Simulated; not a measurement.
# Zn4Ge4P7: nudged elastic band, vacancy jump

The calculation used an electronic-structure code, DFT PBE, scalar-relativistic, plane waves, PAW. Settings: plane waves to 420 eV, k-mesh 4×4×4 (Γ-centred), Gaussian smearing 0.05 eV. No spin polarisation.

1 inner image(s), climbing off, force tolerance 0.05 eV/Å, at most 60 iterations, fixed cell. The cell carries a charge of +3 e on a uniform background, with no finite-size correction, so the barrier is rough in so small a cell.

It took 5.2 min on 4 threads of Arm Neoverse V2 (shared host), peak memory 1.8 GiB.

Command:
```bash
dft run input.yaml --threads 4 --pin off --max-ram 9216MiB --backend cpu --events-out ev --progress --plain --runs-dir out
```

Input:
```yaml
crystal:
  lattice:
    - [-2.7500814177, -2.7500814177, 5.4220272019]
    - [-2.7500814177, -2.7500814177, -5.4220272019]
    - [5.5001628354, -5.5001628354, 0.0]
  atoms:
    - { symbol: Zn, position: [0.5264664658, 0.5596130893, 0.5020397327] }
    - { symbol: Zn, position: [-0.0114367726, -0.007987381, -0.0044985794] }
    - { symbol: Zn, position: [0.5150804917, -0.0334761856, 0.2090693624] }
    - { symbol: Zn, position: [0.0050288121, 0.5161013958, 0.7602296005] }
    - { symbol: Ge, position: [0.9259497258, -0.0172342908, 0.4873814887] }
    - { symbol: Ge, position: [0.5065107222, 0.4915986758, 0.0054679197] }
    - { symbol: Ge, position: [0.5295382236, -0.0262307938, 0.7964303007] }
    - { symbol: Ge, position: [-0.0011688241, 0.5118963842, 0.2485072912] }
    - { symbol: P, position: [0.8720305692, 0.6255187033, 0.0035047131] }
    - { symbol: P, position: [0.8775098592, 0.1417623604, 0.2405941739] }
    - { symbol: P, position: [0.3757301355, 0.6132288716, 0.7583541241] }
    - { symbol: P, position: [0.8947587442, 0.6340510903, 0.503715974] }
    - { symbol: P, position: [0.3626840003, 0.1212250433, 0.9946931669] }
    - { symbol: P, position: [0.8805559929, 0.1412933024, 0.7427096093] }
    - { symbol: P, position: [0.3674560241, 0.6053339048, 0.2501069523] }
total_charge: 3
basis:
  ecutwfc: 420
kpoints:
  mp_grid: { grid: [4, 4, 4] }
hamiltonian:
  xc: pbe
scf:
  occupations: { method: gaussian, width: 0.05 }
output:
  forces: true
neb:
  images: 1
  f_tol: 0.05
  max_iterations: 60
  order_check: false
  final_atoms:
    - { symbol: Zn, position: [0.4838985441, 0.4949712094, 0.5102295921] }
    - { symbol: Zn, position: [0.0334762087, -0.0150805931, -0.0409305411] }
    - { symbol: Zn, position: [0.4403870157, -0.0264664355, 0.2520398113] }
    - { symbol: Zn, position: [0.0079873731, 0.5114367096, 0.7455012902] }
    - { symbol: Ge, position: [1.0262308069, -0.0295382974, 0.5464302865] }
    - { symbol: Ge, position: [0.4881035388, 0.5011688485, -0.0014927402] }
    - { symbol: Ge, position: [0.5084013808, -0.0065106023, 0.7554679715] }
    - { symbol: Ge, position: [0.0172342464, 0.5740502825, 0.2373814198] }
    - { symbol: P, position: [0.8582375692, 0.6224900504, -0.0094059044] }
    - { symbol: P, position: [1.3867711191, 0.1242698895, 0.508354175] }
    - { symbol: P, position: [0.3744813321, 0.6279695228, 0.753504689] }
    - { symbol: P, position: [0.8587066236, 0.6194439852, 0.4927095434] }
    - { symbol: P, position: [0.3946661172, 0.1325440242, 1.000107035] }
    - { symbol: P, position: [0.8787750563, 0.137315909, 0.7446932497] }
    - { symbol: P, position: [0.365948898, 0.6052413272, 0.2537159522] }
  climbing: false
```

Output (its end):
```
...
    - [5.5001628354, -5.5001628354, 0.0]
  atoms:
    - { symbol: Zn, position: [0.49311005908476546, 0.5096576053094366, 0.4923293396135769] }
    - { symbol: Zn, position: [0.0015835907753194226, -0.0516885341605789, -0.016675463440223456] }
    - { symbol: Zn, position: [0.3678490948529327, 0.007212669434605884, 0.20097607263047262] }
    - { symbol: Zn, position: [0.016546258431280242, 0.49601187225919807, 0.7718235557810738] }
    - { symbol: Ge, position: [0.9469822434923806, -0.05985691008643712, 0.5172157147026509] }
    - { symbol: Ge, position: [0.5213885886904033, 0.53095310413667, 0.006515673945694411] }
    - { symbol: Ge, position: [0.5283244185331973, -0.011037164802957466, 0.7849691176497229] }
    - { symbol: Ge, position: [0.04531688905093037, 0.4959059838750566, 0.274927852872776] }
    - { symbol: P, position: [0.8851239394734909, 0.5879021655036165, 0.02635229096918562] }
    - { symbol: P, position: [1.1675587786425026, 0.1959769560844864, 0.35009361920823434] }
    - { symbol: P, position: [0.38646980139857423, 0.628941592088928, 0.7521910391713037] }
    - { symbol: P, position: [0.8676592642715975, 0.5758095299888872, 0.5161214160296672] }
    - { symbol: P, position: [0.3557231274633583, 0.166795520451955, 0.9392465438768369] }
    - { symbol: P, position: [0.8829872861825465, 0.1197809340327089, 0.7558964896366673] }
    - { symbol: P, position: [0.4083766596067214, 0.6826346758844252, 0.2513225674023607] }
```

Self-consistency was reached.

Final band:

```
image s (Å)  ΔE (eV)
    0  0.000    0.000
    1  2.584    1.444
    2  5.168    0.000
```

Highest image over the start 1.444 eV, over the end 1.444 eV. The order of the saddle wasn't checked, and a path that keeps a symmetry can read too high. Without a climbing image the barrier can read too low.

By iteration:

```
iteration largest band force component (eV/Å) highest image (eV)
        1                               27.817               8.057
        2                                5.898               3.189
        3                                3.033               2.188
        4                                1.224               1.694
        5                                0.666               1.617
        6                                0.313               1.494
        7                                0.235               1.466
        8                                0.102               1.448
        9                                0.039               1.444
```

Images of the last band (Å, true forces in eV/Å):

```xyz
15
Lattice="-2.750 -2.750 5.422 -2.750 -2.750 -5.422 5.500 -5.500 0.000" Properties=species:S:1:pos:R:3:forces:R:3 pbc="T T T" image=0 dE_eV=0.0000
Zn   -0.226   -5.748   -0.180    0.002   -0.002    0.004
Zn    0.029    0.078   -0.019    0.007    0.001    0.001
Zn   -0.175   -2.474    2.974   -0.007   -0.007    0.000
Zn    2.748   -5.615   -2.771    0.001   -0.001   -0.002
Ge    0.182   -5.180    5.114    0.005   -0.010    0.000
Ge   -2.715   -2.775    0.081   -0.001   -0.005    0.003
Ge    2.996   -5.765    3.013   -0.006   -0.012   -0.003
Ge   -0.038   -2.771   -2.782    0.010    0.004   -0.004
P    -4.099   -4.138    1.337   -0.005    0.000   -0.002
P    -1.480   -4.126    3.989   -0.008    0.003    0.000
P     1.451   -6.891   -1.288    0.002    0.008    0.001
P    -1.434   -6.975    1.414   -0.002    0.000    0.002
P     4.140   -6.802    1.309    0.002    0.003    0.003
P     1.275   -6.895    4.008   -0.003    0.008    0.000
P    -1.300   -4.051   -1.290    0.002    0.011   -0.003
15
Lattice="-2.750 -2.750 5.422 -2.750 -2.750 -5.422 5.500 -5.500 0.000" Properties=species:S:1:pos:R:3:forces:R:3 pbc="T T T" image=1 dE_eV=1.4437
Zn   -0.050   -5.466   -0.090    0.022    0.020   -0.013
Zn    0.046    0.230    0.289   -0.012    0.018    0.011
Zn    0.074   -2.137    1.955    0.016    0.008   -0.007
Zn    2.836   -5.655   -2.600   -0.013    0.024   -0.016
Ge    0.405   -5.284    5.459    0.029   -0.026    0.045
Ge   -2.858   -2.930   -0.052    0.005    0.027   -0.016
Ge    2.895   -5.740    2.924   -0.009    0.012    0.005
Ge    0.024   -3.001   -2.443   -0.023    0.007   -0.066
P    -3.906   -4.196    1.612    0.005    0.012   -0.006
P    -1.824   -5.675    5.268    0.002   -0.182    0.192
P     1.345   -6.930   -1.315   -0.007    0.016   -0.022
P    -1.131   -6.808    1.582    0.004    0.019   -0.025
P     3.729   -6.603    1.024   -0.016    0.001   -0.044
P     1.400   -6.915    4.138   -0.001    0.027   -0.023
P    -1.618   -4.383   -1.487   -0.003    0.017   -0.013
15
Lattice="-2.750 -2.750 5.422 -2.750 -2.750 -5.422 5.500 -5.500 0.000" Properties=species:S:1:pos:R:3:forces:R:3 pbc="T T T" image=2 dE_eV=0.0000
Zn    0.114   -5.498   -0.060    0.001   -0.001   -0.002
Zn   -0.276    0.175    0.263    0.007    0.007    0.000
Zn    0.248   -2.525    2.531    0.002   -0.002    0.004
Zn    2.672   -5.529   -2.730   -0.001   -0.007    0.001
Ge    0.264   -5.746    5.724    0.012    0.006   -0.003
Ge   -2.729   -2.712   -0.071   -0.004   -0.010   -0.004
Ge    2.775   -5.535    2.792    0.005    0.001    0.003
Ge   -0.320   -2.932   -3.019    0.010   -0.005    0.000
P    -4.124   -4.020    1.278   -0.003    0.008    0.000
P    -1.359   -6.952    6.845   -0.008   -0.002    0.001
P     1.388   -6.901   -1.374    0.000    0.005   -0.002
P    -1.355   -6.775    1.297   -0.008    0.003    0.000
P     4.051   -6.951    1.421   -0.011   -0.002   -0.003
P     1.302   -6.890    4.020   -0.003   -0.002    0.003
P    -1.275   -4.066   -1.297    0.000    0.002    0.002
```